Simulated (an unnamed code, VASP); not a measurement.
YN in VASP and in the unnamed code

Contents of POSCAR:

```
YN
1.0
    0.0000000000      2.6479930000      2.5685532100
    2.6479930000      0.0000000000      2.5685532100
    2.6479930000      2.6479930000      0.0000000000
Y N
1 1
Direct
    0.0000000000      0.0000000000      0.0000000000
    0.7500000000      0.7500000000      0.7500000000
```

The input INCAR.step1:

```
  PREC = Accurate
  ENCUT = 520
  ISMEAR = 0
  SIGMA = 0.05
  LREAL = False
  LASPH = True
  NELM = 100
  NBANDS = 15
  GGA = PE
  ALGO = Normal
  EDIFF = 1E-4
  LWAVE = True
  LCHARG = False
```

Contents of INCAR.step2:

```
  PREC = Accurate
  ENCUT = 520
  EDIFF = 1E-6
  ISMEAR = 0
  SIGMA = 0.05
  LREAL = False
  LASPH = True
  NELM = 100
  ALGO = Normal
  ISIF = 2
  LWAVE = False
  LCHARG = True
  METAGGA = R2SCAN
  LMIXTAU = True
  LELF = True
  LVHAR = True
  NBANDS = 15
  ISTART = 1
```

File KPOINTS:

```
Automatic mesh
0
Gamma
  10 10 10
```

Input for the unnamed code:

```yaml
crystal:
  lattice:
    - [0.0, 2.647993, 2.56855321]
    - [2.647993, 0.0, 2.56855321]
    - [2.647993, 2.647993, 0.0]
  atoms:
    - { symbol: "Y", position: [0.0, 0.0, 0.0] }
    - { symbol: "N", position: [0.75, 0.75, 0.75] }
basis:
  ecutwfc: 500
kpoints:
  mp_grid: { grid: [10, 10, 10] }
hamiltonian:
  xc: r2scan
scf:
  occupations: { method: gaussian, width: 0.05 }
output:
  forces: true
  stress: true
  eigenvalues: true
```

Change from the starting cell: strain -0.0300 x Voigt [0, 0, 1, 0, 0, 0], atoms carried along.

Alike in both runs: task single point; functional r2SCAN; k mesh 10 × 10 × 10; occupations gaussian, width 0.05 eV; no spin polarisation.

|  | VASP | unnamed code |
| --- | --- | --- |
| version | VASP 6.6.1 | unnamed code |
| potentials or method | VASP PAW PBE potentials, release 64 (Y_sv, N) | scalar-relativistic, plane waves, PAW |
| plane-wave cutoff (eV) | 520 | 500 |
| valence electrons in the cell | 16 | 16 |

```csv
,VASP,unnamed code,unnamed code less VASP
gap on the k mesh at the Fermi level (eV),2.50,2.50,-0.008
least direct gap on the mesh (eV),2.51,2.51,+0.003
pressure (GPa),1.6,1.7,+0.03
largest component of the traceless stress (GPa),0.47,0.47,+0.003
```

Caveats: the PAW data sets were made with another functional, which shifts forces and pressure a little (VASP). A k mesh can miss the band edges.

Cost of the runs:

|  | VASP | unnamed code |
| --- | --- | --- |
| wall time | not given | 4.5 s |
| run on | 1 core | 1 thread |
| processor | Intel Xeon Platinum 8488C (Sapphire Rapids) | not recorded |
| launch command | `mpirun -np 1 vasp_std > vasp.out` | `dft run input.yaml --threads 1 --pin off --max-ram 1228MiB --backend cpu --events-out ev --progress --plain --runs-dir out` |

Each run was timed once on a shared host, so it is rough. A run may also have computed things that aren't shown. The unnamed code was a development build. These times show the scale of the cost.
